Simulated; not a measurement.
## LiO under changes of volume

One of the cells (7.608 Å³/atom); the others are scaled copies at fixed shape and fractional positions:

```
CELL_PARAMETERS angstrom
2.67161 0.00000 0.00000
0.00000 2.67161 0.00000
0.00000 0.00000 2.13188
ATOMIC_POSITIONS crystal
O 0.50000 0.50000 0.50000
Li 0.00000 0.00000 0.00000
```

The cell comes from a database or a generator and needn't be the stable form of this composition.

```yaml
Program: an electronic-structure code
Functional: HSE06
Potentials_or_basis: built-in PAW
Cutoff: "420 eV (not typed: the program's choice for these potentials)"
k_mesh: 6 × 6 × 8
Occupations: fermi-dirac, width 0.05 eV
Spin: no spin polarisation
```

| volume (Å³/atom) | energy over the lowest point (meV/atom) | pressure (GPa) |
| --- | --- | --- |
| 7.152 | 0.00 | -1.5 |
| 7.304 | 2.47 | -3.7 |
| 7.456 | 6.98 | -5.7 |
| 7.608 | 13.24 | -7.4 |
| 7.760 | ? | ? |
| 7.912 | 30.23 | -10.3 |
| 8.065 | 40.64 | -11.6 |

Question: What does the run at 7.760 Å³/atom give?

Answer: Energy over the lowest point 21.09 meV/atom; pressure -8.9 GPa.

Worked out: A Birch-Murnaghan fit of order 3 (a polynomial in V^(-2/3)) to the other rows has its minimum at 7.07 Å³/atom, just outside them, with B0 = V·E''(V) = 122 GPa and B' = 5.2 at fixed shape and positions, which overstates the stiffness. It gives 21.06 meV/atom at 7.760 Å³/atom, against the run's 21.09, and -dE/dV = -9.0 GPa, against -8.9.

Energies are extrapolated to zero smearing.

Caveats: all runs use coarse meshes; an odd number of electrons without spin polarisation forces a metal; a magnetic or distorted state may lie lower; the PAW data sets come from PBE, with cores solved anew for the run's functional, which leaves a small shift of forces and pressure; the thresholds are loose for stress.

Run times: 7 timed runs behind this (HSE06 single point; inputs of 2 atoms) took 6.6 to 15 s of wall time each (median 8.3 s), on one NVIDIA H100 GPU, with 2 threads of AMD EPYC 7R13 (Zen 3). The hosts were shared, so the times are rough. The program was a development build.
